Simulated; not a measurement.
# CrAgO2 (R-3m): band structure with PBEsol

Aim: the band structure of CrAgO2 with PBEsol.

Program: an electronic-structure code. These are calculated values, not measurements. Logs are shortened: lines on timing, memory, paths and dates and some standing lists are left out, and cuts for length are marked.

**1. The crystal as given**

Symmetry: R-3m, No. 166, trigonal system. The conventional cell has a = 2.985 Å, b = 2.985 Å, c = 18.510 Å, α = 90.00°, β = 90.00°, γ = 120.00°. Ag (site symmetry -3m) is surrounded by 2 O at 2.07 Å. Around Cr (site symmetry -3m) lie 6 O at 2.00 Å. Around O (site symmetry 3m) lie 3 Cr at 2.00 Å and 1 Ag at 2.07 Å.

**2. Band structure, PBEsol, collinear spin, ferromagnetic start**

input.yaml

```yaml
crystal:
  lattice:
    - [1.4925, 0.8616952768, 6.17]
    - [-1.4925, 0.8616952768, 6.17]
    - [0.0, -1.7233905535, 6.17]
  atoms:
    - { symbol: Ag, position: [0.0, 0.0, 0.0] }
    - { symbol: Cr, position: [0.5, 0.5, 0.5], spin: 3.0 }
    - { symbol: O, position: [0.8881, 0.8881, 0.8881] }
    - { symbol: O, position: [0.1119, 0.1119, 0.1119] }
hamiltonian:
  xc: pbesol
  pseudopotentials: { kind: paw }
magnetization:
  spin_polarized: true
kpoints:
  mp_grid: { grid: [10, 10, 10] }
  band_path:
    path:
      - [[0.0, 0.0, 0.0], [0.5, 0.0, 0.0], [0.5, 0.1796697348, -0.1796697348]]
      - [[0.8203302652, 0.5, 0.1796697348], [0.5, 0.5, 0.5], [0.0, 0.0, 0.0], [0.3398348674, 0.0, -0.3398348674]]
      - [[0.6601651326, 0.3398348674, 0.0], [0.5, 0.5, 0.0], [0.6601651326, 0.6601651326, 0.1796697348], [0.5, 0.5, 0.5]]
      - [[0.5, 0.0, 0.0], [0.8203302652, 0.3398348674, 0.3398348674]]
    npoints: 14
scf:
  occupations: { method: fermi_dirac, width: 0.05 }
  n_extra_bands: 10
output:
  forces: true
  stress: true
  eigenvalues: true
  fatbands: true
```

Potentials or basis: built-in PAW.

Run with:

```sh
dft run input.yaml --threads 2 --pin off --max-ram 5632MiB --backend cpu --events-out ev --progress --plain --runs-dir out
```

Output:

```text
Warning: RAYON_NUM_THREADS=2 ignored (pool sized by the plan → 2); use --threads N
basis.fft_grid_basis auto: the FFT boxes are laid along the combinations [[1, 0, -1], [0, 1, -1], [0, 0, 1]] of the cell's own vectors, 2.985, 2.985 and 6.406 Å long. The dense box has 20×20×45 points. Along the cell's own vectors, as sized, it would have 45×45×45, 5.06 times as many. Of the 12 symmetry operations that the crystal satisfies within crystal.symmetry.tolerance (time reversal apart; of a slab, those that keep its plane) the dense box along the cell's own vectors carries 12, and the one as laid loses 8 of those. basis.fft_grid_basis: typed keeps the cell's own vectors: state it where this run's energies or levels are differenced outside the engine with another run's, or held beside a run that keeps those vectors.
scf.n_extra_bands = 10 over 23 filled bands (N_el = 45.0): the run solves 33 bands
Engine: dft, x86_64-unknown-linux-gnu
Pseudopotentials: kind: paw
Pseudopotential: Ag, paw, valence charge 19, recommended cutoff 420 eV (normal), Ag.paw
Pseudopotential: Cr, paw, valence charge 14, recommended cutoff 420 eV (normal), Cr.paw
Pseudopotential: O, paw, valence charge 6, recommended cutoff 420 eV (normal), O.paw
Functional definition: PBEsol
  exchange = pbesol_x
  correlation = pbesol_c
Crystal: 4 atoms, lattice volume = 47.611 Å³
Basis set: ecut = 420 eV, 915 PW (Γ), FFT grids on a1−a3, a2−a3, a3, exchange–correlation on 40×40×90 points (8 copies of the dense FFT grid, shifted against one another)
Bands: 33, of which v1, the nominal top of the filled ones, is band 23 counted from 1 (22 counted from 0)
Symmetry: 12 space group operations
Space group: R-3m (ITA 166), of the structure as read, at distance tolerance 3.6e-5 Å
Magnetic group: BNS 166.97 (UNI 1327), of the structure as read, at distance tolerance 3.6e-5 Å
k-points: 116 of 1000
Non-local potential: Ag, projectors of the file, l = 0: 3, l = 1: 2, l = 2: 2, l = 3: 1
Non-local potential: Cr, projectors of the file, l = 0: 3, l = 1: 2, l = 2: 3, l = 3: 1
Non-local potential: O, projectors of the file, l = 0: 2, l = 1: 2, l = 2: 1
PAW form: soft (Blöchl's): semilocal exchange-correlation on the pseudo side does not see the compensation charge
PAW frozen core: Ag, regenerated for the run's functional, and the local potential with it (the file was generated under x = pbe(κ = 0.804, μ = 0.2195149727645171), c = pbe(β = 0.06672455060314922))
PAW frozen core: Cr, regenerated for the run's functional, and the local potential with it (the file was generated under x = pbe(κ = 0.804, μ = 0.2195149727645171), c = pbe(β = 0.06672455060314922))
PAW frozen core: O, regenerated for the run's functional, and the local potential with it (the file was generated under x = pbe(κ = 0.804, μ = 0.2195149727645171), c = pbe(β = 0.06672455060314922))
PAW one-centre angular grid: Ag, 590 points (default); XC on 64 Gauss nodes
PAW one-centre angular grid: Cr, 590 points (default); XC on 64 Gauss nodes
PAW one-centre angular grid: O, 110 points (default); XC on 64 Gauss nodes
Initial density: superposition of atomic densities (chi_scale 0.1, normalization cell, long waves kept (reshape's long-wave potential 0.55 eV rms))
Starting moments: Σ|m| = 3 μB on 1 of 4 sites
Initial wavefunctions: pseudopotential atomic-orbital guess
Functional: x = pbesol(κ = 0.804, μ = 0.12345679012345678), c = pbesol(β = 0.046)
SCF iter   1: F=—  HF=-11993.907300 eV  |F-HF|=—  |Δ(HF+E_count)|=         —  Δρ=4.38e-2 (↑4.38e-2 ↓3.85e-2)  dr2=3.15e0  dr2_m=1.86e-1  M=2.803 μB ∫|m|=2.885 μB  β_m=0.30  ethr=3.10e-3  ⟨swp⟩=5.4  Hψ=28025  notcnv=0  defer=107
Mixer restart at iter 1: flushing history
preconditioner: auto → Kerker (q_TF=auto, 2.703 Å⁻¹)  [metal: Δε(μ)=0.013 eV  Ē_g=13.895 eV  σ=0.050 eV  W_gap=0.06  n_scr=16 (ndim 8)  ℏωp=29.0 eV  f_vac=0.000  D(μ)=2.16/eV (n_scr^D=22)]
spin=Collinear: Kerker preconditioning applied to the charge; magnetization (m = ρ↑ − ρ↓) channel mixes plain (no charge-response kernel on spin).
SCF iter   2: F=—  HF=-11993.608392 eV  |F-HF|=—  |Δ(HF+E_count)|=   2.99e-1  Δρ=2.99e-2 (↑2.99e-2 ↓2.89e-2)  dr2=1.30e0  dr2_m=1.70e-1  M=2.958 μB ∫|m|=3.036 μB  β_m=0.58  ethr=3.10e-3  ⟨swp⟩=2.0  Hψ=10911  notcnv=0  defer=940
SCF iter   3: F=—  HF=-11993.409769 eV  |F-HF|=—  |Δ(HF+E_count)|=   1.99e-1  Δρ=7.57e-3 (↑7.57e-3 ↓7.30e-3)  dr2=3.37e-1  dr2_m=4.50e-3  M=2.995 μB ∫|m|=3.077 μB  β_m=0.62  ethr=2.89e-3  ⟨swp⟩=2.0  Hψ=9154  notcnv=0  defer=958
SCF iter   4: F=—  HF=-11993.351934 eV  |F-HF|=—  |Δ(HF+E_count)|=   5.78e-2  Δρ=4.38e-3 (↑3.53e-3 ↓4.38e-3)  dr2=9.99e-2  dr2_m=1.55e-3  M=2.999 μB ∫|m|=3.082 μB  β_m=0.81  ethr=7.48e-4  ⟨swp⟩=2.1  Hψ=10655  notcnv=0  defer=967
SCF iter   5: F=—  HF=-11993.343905 eV  |F-HF|=—  |Δ(HF+E_count)|=   8.03e-3  Δρ=3.76e-3 (↑3.76e-3 ↓2.42e-3)  dr2=2.38e-2  dr2_m=8.81e-4  M=3.000 μB ∫|m|=3.075 μB  β_m=0.73  ethr=2.22e-4  ⟨swp⟩=2.1  Hψ=9737  notcnv=0  defer=989
SCF iter   6: F=—  HF=-11993.336496 eV  |F-HF|=—  |Δ(HF+E_count)|=   7.41e-3  Δρ=8.01e-4 (↑7.69e-4 ↓8.01e-4)  dr2=1.98e-3  dr2_m=2.34e-5  M=3.000 μB ∫|m|=3.076 μB  β_m=0.86  ethr=5.29e-5  ⟨swp⟩=2.2  Hψ=11059  notcnv=0  defer=997
SCF iter   7: F=—  HF=-11993.336087 eV  |F-HF|=—  |Δ(HF+E_count)|=   4.10e-4  Δρ=6.60e-4 (↑6.60e-4 ↓3.50e-4)  dr2=4.63e-4  dr2_m=1.47e-5  M=3.000 μB ∫|m|=3.075 μB  β_m=0.93  ethr=4.41e-6  ⟨swp⟩=2.1  Hψ=12667  notcnv=0  defer=1006
SCF iter   8: F=—  HF=-11993.336120 eV  |F-HF|=—  |Δ(HF+E_count)|=   3.30e-5  Δρ=1.92e-4 (↑1.92e-4 ↓8.39e-5)  dr2=3.04e-5  dr2_m=5.71e-6  M=3.000 μB ∫|m|=3.076 μB  β_m=0.92  ethr=1.03e-6  ⟨swp⟩=2.0  Hψ=10021  notcnv=0  defer=1010
SCF iter   9: F=—  HF=-11993.336288 eV  |F-HF|=—  |Δ(HF+E_count)|=   1.68e-4  Δρ=3.78e-5 (↑3.76e-5 ↓3.78e-5)  dr2=2.03e-6  dr2_m=1.35e-7  M=3.000 μB ∫|m|=3.076 μB  β_m=0.92  ethr=6.75e-8  ⟨swp⟩=2.6  Hψ=12530  notcnv=0  defer=1010
SCF iter  10: F=—  HF=-11993.336288 eV  |F-HF|=—  |Δ(HF+E_count)|=   1.39e-7  Δρ=1.28e-5 (↑1.28e-5 ↓1.14e-5)  dr2=3.27e-7  dr2_m=2.56e-9  M=3.000 μB ∫|m|=3.076 μB  β_m=0.96  ethr=4.51e-9  ⟨swp⟩=2.1  Hψ=11976  notcnv=0  defer=1010
SCF iter  11: F=-11993.336288 eV  HF=-11993.336288 eV  |F-HF|=1.10e-9  |Δ(HF+E_count)|=   2.54e-8  Δρ=3.41e-6 (↑3.41e-6 ↓3.23e-6)  dr2=2.39e-8  dr2_m=8.32e-11  M=3.000 μB ∫|m|=3.076 μB  ethr=2.22e-10  ⟨swp⟩=7.4  Hψ=34407  notcnv=0
SCF 1 converged in 11 iterations: F = -11993.336288 eV  dr2 = 2.39e-8
NSCF: frozen V_eff on 130 k-points
SCF converged after 11 iterations
Magnetization: 2.9999 μB (23.9999 up, 21.0001 down)
Absolute magnetization: 3.0773 μB (∫|ρ↑−ρ↓|, with the PAW one-centre terms)
Spin contamination: 0.0230 ħ² per cell (⟨S²⟩ above its minimum at these occupations)
Per-site moments (μB) at R_I (Å): [(0.015960786122241732, 0.8543984625000001), (2.3951713280387685, 0.8247654129979781), (0.0018079855764991002, 0.8247654129979781), (0.0018079855764993361, 0.8247654129979783)]
Free energy (F): -11993.336288 eV
Harris-Foulkes:  -11993.336288 eV  (|F-HF|=1.10e-9)
Internal energy: -11993.336235 eV  (E = F + TS)
E sigma→0 (E₀):  -11993.336261 eV
Entropy (-TS):   -0.000053 eV (-0.013 meV/atom)
Fermi energy:    13.246502 eV
--- Per-component energies (eV) ---
  E_band       = -511.913633
  E_kinetic    = 1215.315616
  E_local      = -4606.936785  (includes V_loc(G=0)·N_el)
  E_nonlocal   = 262.889587
  E_hartree    = 1966.920044
  E_xc         = -465.265926
  E_vxc        = -595.330792  (∫ρ·V_xc dr)
  E_paw        = -5307.549700  (= ΣΔE_a)
  E_vpaw       = -721.696436  (= ΣTr[D̂ρ^β])
  E_aug_tail   = 0.005451  (compensation charges beyond the density's cutoff)
  E_ewald      = -5059.267837
  E_core_change = 0.553314  (= ΣΔE_core)
  E_smearing   = -0.000053  (= −TS)
  E_closure    = 0.000000  (closes the sum)
  Σ components = -11993.336288   (vs F -11993.336288, Δ=0.00e0)
--- Forces (eV/Å), atoms counted from 1 ---
  atom   1  Ag    -0.00000000     0.00000000     0.00000000
  atom   2  Cr     0.00000000     0.00000000     0.00000000
  atom   3  O      0.00000000    -0.00000000    -0.66656988
  atom   4  O      0.00000000     0.00000000     0.66656988
  max |Σ_I F_I| component: 1.11e-16 eV/Å
--- Stress (GPa, compression-positive) ---
       -3.926039       0.000000       0.000000
        0.000000      -3.926039       0.000000
        0.000000       0.000000      -2.461899
  P = ⅓ Tr σ = -3.4380 GPa (-34.380 kbar)
--- Band table (eV; the first three rows and the last of 232) ---
  k-point 0 ↑: bands = ["-78.8540", "-59.8128", "-42.4204", "-42.3012", "-42.3012", "-31.2789", "-31.2060", "-31.2060", "-7.1124", "-5.6028", "4.7173", "7.0540", "7.1123", "7.1123", "8.5110", "8.5110", "8.9432", "9.4768", "9.4768", "10.2014", "10.2014", "11.7485", "11.7485", "11.8787", "14.2866", "15.6917", "15.6917", "18.2767", "20.6748", "23.6297", "28.6664", "29.5366", "29.5366"]
  k-point 1 ↑: bands = ["-78.8533", "-59.8109", "-42.4194", "-42.3094", "-42.3033", "-31.2758", "-31.2236", "-31.2099", "-7.0129", "-5.6140", "4.8400", "6.8391", "7.1752", "7.2342", "8.4439", "8.6275", "9.1344", "9.4304", "9.4464", "9.6808", "9.9800", "11.8862", "11.9428", "11.9866", "14.4307", "15.4017", "15.6359", "18.7439", "20.9514", "24.0384", "27.8501", "28.4645", "29.7046"]
  k-point 2 ↑: bands = ["-78.8515", "-59.8059", "-42.4170", "-42.3305", "-42.3088", "-31.2706", "-31.2662", "-31.2200", "-6.7431", "-5.6455", "5.1631", "6.4060", "7.3371", "7.5651", "8.2188", "8.7157", "8.9283", "9.1519", "9.1662", "9.7564", "9.7957", "11.9763", "12.1689", "12.3520", "14.5725", "15.0758", "15.5242", "19.7367", "21.6629", "24.9753", "25.5925", "26.8049", "28.7656"]
  k-point 115 ↓: bands = ["-78.8423", "-56.8818", "-42.4039", "-42.2907", "-42.2907", "-28.3583", "-28.3482", "-28.3482", "-6.8846", "-5.7396", "6.3542", "6.8987", "7.2564", "7.8536", "7.8536", "8.5354", "8.5354", "8.7679", "8.7679", "10.9089", "10.9089", "14.7072", "14.7072", "15.2231", "15.5149", "16.9608", "16.9608", "17.3919", "21.5658", "24.2809", "29.0089", "30.4927", "30.4927"]
```

It took 12 s on 2 threads of Intel Xeon 6975P-C (Granite Rapids), shared host; peak memory 0.58 GiB.

Results:

* Free energy: -11993.3363 eV
* Pressure: -3.4 GPa
* Largest force: 0.667 eV/Å
* Band gap on the k mesh: 0.50 eV, indirect (least direct gap 0.81 eV)
* Band gap along the path: 0.49 eV, indirect (least direct gap 1.14 eV)
* Net moment: 3.00 μB per cell
* Absolute moment: 3.08 μB per cell
* Site moments: Ag +0.02; Cr +2.40; O +0.00 μB

Forces on the atoms (eV/Å):
```
Ag   0.000  0.000  0.000
Cr   0.000  0.000  0.000
O    0.000  0.000 -0.667
O    0.000  0.000  0.667
```

Levels at the corners of the path, in eV from the valence-band top:
Spin up:
```csv
point,band 22,band 23,band 24,band 25,band 26,band 27
Γ,-1.17,-1.17,-1.04,1.37,2.77,2.77
L,-1.25,-0.48,-0.28,2.02,2.40,2.58
B1,-1.00,-0.25,-0.01,2.19,2.22,4.84
B,-1.00,-0.25,-0.01,2.19,2.22,4.84
Z,-1.19,-1.19,-0.17,2.24,2.63,2.63
Γ,-1.17,-1.17,-1.04,1.37,2.77,2.77
X,-1.01,-0.24,-0.01,2.19,2.20,5.12
Q,-1.01,-0.24,-0.01,2.19,2.20,5.12
F,-0.70,-0.48,-0.19,2.13,2.21,2.72
P1,-0.80,-0.48,-0.22,2.00,2.32,2.68
Z,-1.19,-1.19,-0.17,2.24,2.63,2.63
L,-1.25,-0.48,-0.28,2.02,2.40,2.58
P,-0.80,-0.48,-0.22,2.00,2.32,2.68
```
Spin down:
```
point  band 18  band 19  band 20  band 21  band 22  band 23  band 24  band 25
    Γ    -3.28    -3.28    -2.70    -2.70     0.49     1.80     1.80     2.92
    L    -3.25    -2.97    -2.72    -1.20     1.05     2.47     2.74     2.89
   B1    -3.99    -3.51    -2.98    -1.48     2.05     2.61     2.63     3.72
    B    -3.99    -3.51    -2.98    -1.48     2.05     2.61     2.63     3.72
    Z    -4.15    -4.15    -2.01    -2.01     1.79     1.79     2.30     2.60
    Γ    -3.28    -3.28    -2.70    -2.70     0.49     1.80     1.80     2.92
    X    -3.98    -3.54    -2.97    -1.48     2.05     2.62     2.62     3.71
    Q    -3.98    -3.54    -2.97    -1.48     2.05     2.62     2.62     3.71
    F    -3.77    -3.19    -2.97    -1.56     1.63     2.23     2.74     2.74
   P1    -3.44    -2.99    -2.98    -1.46     1.37     2.35     2.74     2.75
    Z    -4.15    -4.15    -2.01    -2.01     1.79     1.79     2.30     2.60
    L    -3.25    -2.97    -2.72    -1.20     1.05     2.47     2.74     2.89
    P    -3.44    -2.99    -2.98    -1.46     1.37     2.35     2.74     2.75
```

Caveat: the pressure holds a Pulay correction of +0.6 GPa for the finite cutoff; a cell with one magnetic atom can't hold antiferromagnetic order, which such compounds often take; the PAW data sets come from PBE, with cores solved anew for the run's functional, which leaves a small shift of forces and pressure. PBEsol gaps usually lie below the measured ones, often by a third to a half.
